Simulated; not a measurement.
GdSi2 (P6/mmm), DFT, PBE, PAW with the program's default frozen-core files, scalar-relativistic.

Command: `dft run input.yaml --threads 2 --pin off --max-ram 6144MiB --backend cpu --events-out ev --progress --plain --runs-dir out`

```yaml
crystal:
  lattice:
    - [4.0593057695, 0.0, 0.0]
    - [-2.0296528848, 3.5154619181, 0.0]
    - [0.0, 0.0, 4.07149625]
  atoms:
    - { symbol: Gd, position: [0.0, 0.0, 0.0], spin: 6.8, spin_axis: [0.0, 0.0, 1.0] }
    - { symbol: Si, position: [0.6666666667, 0.3333333333, 0.5] }
    - { symbol: Si, position: [0.3333333333, 0.6666666667, 0.5] }
magnetization:
  noncollinear: true
  spin_spiral: { q: [0.375, 0.0, 0.0] }
kpoints:
  mp_grid: { grid: [8, 8, 6], shift: [0.5, 0.0, 0.0] }
scf:
  occupations: { method: fermi_dirac, width: 0.05 }
  max_iter: 50
hamiltonian:
  xc: pbe
  pseudopotentials: { kind: paw }
output:
  eigenvalues: false
```

Output:

```
Error: inconsistent input (magnetization.spin_spiral, crystal.atoms[].spin_axis): no atom starts with a moment across z, which is what a spiral turns (a moment without a spin_axis starts along z); type a spin_axis across z, or at a slant to it for a cone
```

**Question.** What is wrong with this input?

**Answer.** Moments along the rotation axis don't turn, so there is no spiral.

Timing: the run behind this (3 atoms in its input) lasted 0.03 s of wall time on 2 threads of Arm Neoverse V1, with a peak memory of 0.054 GiB. The host was shared, and the program was a development build.
